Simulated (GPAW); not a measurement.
Crystal: Al2O3.

```
Al O
1.0
     2.39880    1.38495    4.46271
    -2.39880    1.38495    4.46271
     0.00000   -2.76990    4.46271
Al O
4 6
Direct
  0.69320 0.69320 0.69320
  0.30680 0.30680 0.30680
  0.50000 0.50000 0.50000
  0.00000 0.00000 0.00000
  0.10797 0.39604 0.72036
  0.27964 0.89203 0.60396
  0.60396 0.27964 0.89203
  0.39604 0.72036 0.10797
  0.72036 0.10797 0.39604
  0.89203 0.60396 0.27964
```

Measurements of this composition are mostly on another form, of space group No. 167.

Base run:

* Program: GPAW 26.7.0
* Functional: PBE
* Potentials or basis: GPAW PAW data sets (gpaw-data 1.2.1)
* Cutoff: 800 eV
* Basis: pw
* k mesh: 7 × 7 × 7
* Occupations: fermi-dirac, width 0.05 eV
* Spin: no spin polarisation

Its results: band gap on the k mesh 6.09 eV, indirect (least direct gap 6.10 eV); pressure 10.4 GPa; largest force 0.336 eV/Å.

**Question.** The run is repeated on the same cell with these changes: functional from PBE to r2SCAN; k mesh from 7 × 7 × 7 to 5 × 5 × 5. What comes out?

**Answer.** Band gap on the k mesh 6.98 eV, indirect (least direct gap 6.99 eV); pressure 3.0 GPa; largest force 0.100 eV/Å.

Several settings changed at once, so the effect can't be laid on one alone.

Caveats: an odd mesh through Γ misses points on the zone boundary, where band edges often lie (some runs); the PAW data sets were made with another functional, which shifts forces and pressure a little (some runs).

Wall times with 10 atoms in the input: PBE single point, 7.2 min; r2SCAN band structure, 37 min. They ran on one thread of Intel Xeon at 2.7 GHz. The times give a sense of scale, and aren't a controlled comparison. The hosts were shared with other jobs.
